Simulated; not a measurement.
**Sr3SnO (Pm-3m): equation of state with a fit**

The task is an equation of state with a fit, for Sr3SnO (Pm-3m).

All numbers are computed with an electronic-structure code, driven from Python. Level of theory: DFT LDA, plane waves, PAW.

## Step 1: Starting point

It takes space group Pm-3m (No. 221, cubic). Conventional cell: a = 5.120 Å, b = 5.120 Å, c = 5.120 Å, α = 90.00°, β = 90.00°, γ = 90.00°. Sr (site symmetry 4/mmm) has 2 O at 2.56 Å as nearest neighbours. Sn (site symmetry m-3m) is surrounded by 12 Sr at 3.62 Å. Around O (site symmetry m-3m) lie 6 Sr at 2.56 Å.

No structure file is read: the coordinates are typed or built in the script.

## Step 2: Script

File sr3sno_eos.py:

```python
"""Energy against volume for Sr3SnO, with a fit."""

import dft as az
from ase.eos import EquationOfState
from ase.units import GPa
import numpy as np

VECTORS = np.array([
    [5.12, 0.0, 0.0],
    [0.0, 5.12, 0.0],
    [0.0, 0.0, 5.12],
])
SITES = [
    ("Sr", [0.0, 0.5, 0.5]),
    ("Sr", [0.5, 0.0, 0.5]),
    ("Sr", [0.5, 0.5, 0.0]),
    ("Sn", [0.0, 0.0, 0.0]),
    ("O", [0.5, 0.5, 0.5]),
]


def make_crystal(cell):
    crystal = az.Crystal(lattice=az.Lattice.of(cell))
    for symbol, position in SITES:
        crystal = crystal.atom(symbol, position)
    return crystal

# scale the volume, keep shape and fractions
volumes, energies, pressures = [], [], []
for scale in np.linspace(0.9, 1.1, 9):
    cell = VECTORS * scale ** (1 / 3)
    calc = (
        make_crystal(cell).calculation()
        .functional("LDA")
        .occupations("Fermi-Dirac")
        .basis(500)
        .kpoints(5, 5, 5)
        .stress()
    )
    summary = calc.run(threads=1, pin="off").report
    volumes.append(abs(np.linalg.det(cell)) / len(SITES))
    energies.append(summary["free_energy_ev"] / len(SITES))
    pressures.append(np.trace(summary["stress_gpa"]) / 3)
    print(f"V = {volumes[-1]:8.4f} A^3/atom  F = {energies[-1]:.5f} eV/atom  P = {pressures[-1]:8.3f} GPa")

eos = EquationOfState(volumes, energies, eos="birchmurnaghan")
v0, e0, bulk = eos.fit()
print(f"V0 = {v0:.4f} A^3/atom, E0 = {e0:.5f} eV/atom, B = {bulk / GPa:.1f} GPa")
eos.plot("eos.png")
```

## Step 3: What the engine is handed

The package turns the script's settings into the engine's input (first run):

```yaml
crystal:
  lattice:
    - [4.943305649180824, 0.0, 0.0]
    - [0.0, 4.943305649180824, 0.0]
    - [0.0, 0.0, 4.943305649180824]
  atoms:
    - { symbol: Sr, position: [0.0, 0.5, 0.5] }
    - { symbol: Sr, position: [0.5, 0.0, 0.5] }
    - { symbol: Sr, position: [0.5, 0.5, 0.0] }
    - { symbol: Sn, position: [0.0, 0.0, 0.0] }
    - { symbol: O, position: [0.5, 0.5, 0.5] }
basis:
  ecutwfc: 500.0
kpoints:
  mp_grid:
    grid: [5, 5, 5]
hamiltonian:
  xc: lda
scf:
  occupations:
    method: fermi_dirac
output:
  stress: true
```

## Step 4: Running it

Launch:

```sh
> python sr3sno_eos.py
```

The log of the run:

```text
V =  24.1592 A^3/atom  F = -3354.67736 eV/atom  P =    2.930 GPa
V =  24.8303 A^3/atom  F = -3354.68591 eV/atom  P =    1.195 GPa
V =  25.5014 A^3/atom  F = -3354.68769 eV/atom  P =   -0.309 GPa
V =  26.1725 A^3/atom  F = -3354.68360 eV/atom  P =   -1.612 GPa
V =  26.8435 A^3/atom  F = -3354.67442 eV/atom  P =   -2.742 GPa
V =  27.5146 A^3/atom  F = -3354.66083 eV/atom  P =   -3.722 GPa
V =  28.1857 A^3/atom  F = -3354.64342 eV/atom  P =   -4.571 GPa
V =  28.8568 A^3/atom  F = -3354.62270 eV/atom  P =   -5.305 GPa
V =  29.5279 A^3/atom  F = -3354.59912 eV/atom  P =   -5.939 GPa
V0 = 25.3552 A^3/atom, E0 = -3354.68783 eV/atom, B = 54.5 GPa
```

It took 36 s on 1 thread of Arm Neoverse V2, shared host; peak memory 0.46 GiB.

## Step 5: What changed from run to run

The engine's inputs for some of the other runs:

Run 4, against run 1:

```diff
@@ -3,3 +3,3 @@
-    - [4.943305649180824, 0.0, 0.0]
-    - [0.0, 4.943305649180824, 0.0]
-    - [0.0, 0.0, 4.943305649180824]
+    - [5.0769727556627835, 0.0, 0.0]
+    - [0.0, 5.0769727556627835, 0.0]
+    - [0.0, 0.0, 5.0769727556627835]
```

Run 5, against run 1:

```diff
@@ -3,3 +3,3 @@
-    - [4.943305649180824, 0.0, 0.0]
-    - [0.0, 4.943305649180824, 0.0]
-    - [0.0, 0.0, 4.943305649180824]
+    - [5.12, 0.0, 0.0]
+    - [0.0, 5.12, 0.0]
+    - [0.0, 0.0, 5.12]
```

Run 7, against run 1:

```diff
@@ -3,3 +3,3 @@
-    - [4.943305649180824, 0.0, 0.0]
-    - [0.0, 4.943305649180824, 0.0]
-    - [0.0, 0.0, 4.943305649180824]
+    - [5.20394934689205, 0.0, 0.0]
+    - [0.0, 5.20394934689205, 0.0]
+    - [0.0, 0.0, 5.20394934689205]
```

## Step 6: The runs side by side

From the records of these 9 runs:

| run | volume (Å³/atom) | energy from run 3 (meV/atom) | pressure (GPa) | SCF cycles | CPU time (s) |
| --- | --- | --- | --- | --- | --- |
| 1 | 24.159 | 10.33 | 2.93 | 7 | 3.7 |
| 2 | 24.830 | 1.78 | 1.19 | 7 | 3.5 |
| 3 | 25.501 | 0.00 | -0.31 | 7 | 3.5 |
| 4 | 26.172 | 4.09 | -1.61 | 7 | 3.6 |
| 5 | 26.844 | 13.27 | -2.74 | 7 | 3.8 |
| 6 | 27.515 | 26.85 | -3.72 | 7 | 3.7 |
| 7 | 28.186 | 44.26 | -4.57 | 8 | 3.9 |
| 8 | 28.857 | 64.98 | -5.30 | 8 | 4.1 |
| 9 | 29.528 | 88.57 | -5.94 | 8 | 4.1 |

Energies are free energies F = E - TS of the smeared occupations. 

## Step 7: What came out

| quantity | value |
| --- | --- |
| runs compared | 9 |
| range of energy | 88.57 meV/atom |
| lowest point, volume (Å³/atom) | 25.501 |
| equilibrium volume (fit) | 25.36 Å³/atom |
| bulk modulus (fit) | 55 GPa |

**Reading.** A third-order Birch-Murnaghan fit through the 9 points has its minimum at 25.36 Å³ an atom, 5.5 % below the typed cell, with a bulk modulus of 55 GPa and dB/dP = 4.4. From that minimum the energy rises by 10.5 meV an atom on the compressed side and 88.7 meV on the expanded side. The window is off centre, so dB/dP is rough. Pressure is positive in compression.
